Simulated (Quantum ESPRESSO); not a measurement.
The system is Ge2Mo.

```xyz
3
Lattice="-1.6601 1.6601 4.0932 1.6601 -1.6601 4.0932 1.6601 1.6601 -4.0932" Properties=species:S:1:pos:R:3 pbc="T T T"
Mo    0.0000    0.0000    0.0000
Ge    0.0000    0.0000    2.7697
Ge    0.0000    0.0000    5.4167
```

The cell comes from a database or a generator and needn't be the stable form of this composition.

| Quantity | Value |
| --- | --- |
| Program | Quantum ESPRESSO 7.5 |
| Task | relaxation of cell and atoms |
| Functional | PBEsol |
| Potentials or basis | GBRV 1.5 PBEsol |
| Cutoff | 612 eV |
| Density cutoff | 4898 eV |
| k mesh | 6 × 6 × 6 |
| Occupations | fermi-dirac, width 0.05 eV |
| Spin | no spin polarisation |

At the start: pressure -2.7 GPa; volume 15.04 Å³/atom.

Q: How do energy, volume and symmetry change on relaxing?

A: Over 5 steps the energy falls by 2.2 meV/atom and the volume is 14.80 Å³/atom (-1.6 %); space group I4/mmm (No. 139, to 0.05 Å).

Step by step:
```csv
step,energy change (eV),largest force (eV/Å),pressure (GPa),volume (Å³)
1,0.0000,0.0738,-2.75,45.12
2,-0.0027,0.0604,-2.14,44.96
3,-0.0064,0.0039,0.18,44.35
4,-0.0065,0.0015,0.11,44.36
5,-0.0066,0.0108,-0.05,44.40
```

Final structure:
```xyz
3
Lattice="4.7063 0.0132 0.0000 2.3877 4.0556 0.0000 -3.5470 -2.0344 2.3301" Properties=species:S:1:pos:R:3 pbc="T T T"
Mo    0.0000    0.0000    0.0000
Ge    2.3954    1.3739    0.0000
Ge    4.6985    2.6949    0.0000
```

Caveat: the k mesh is coarse (spacing up to 0.45 Å⁻¹), so the values aren't converged.

Timing: the PBEsol cell relaxation behind this (3 atoms in its input) took 3.3 min of wall time on 2 MPI ranks of Arm Neoverse V2. The host was shared, so the time is rough.
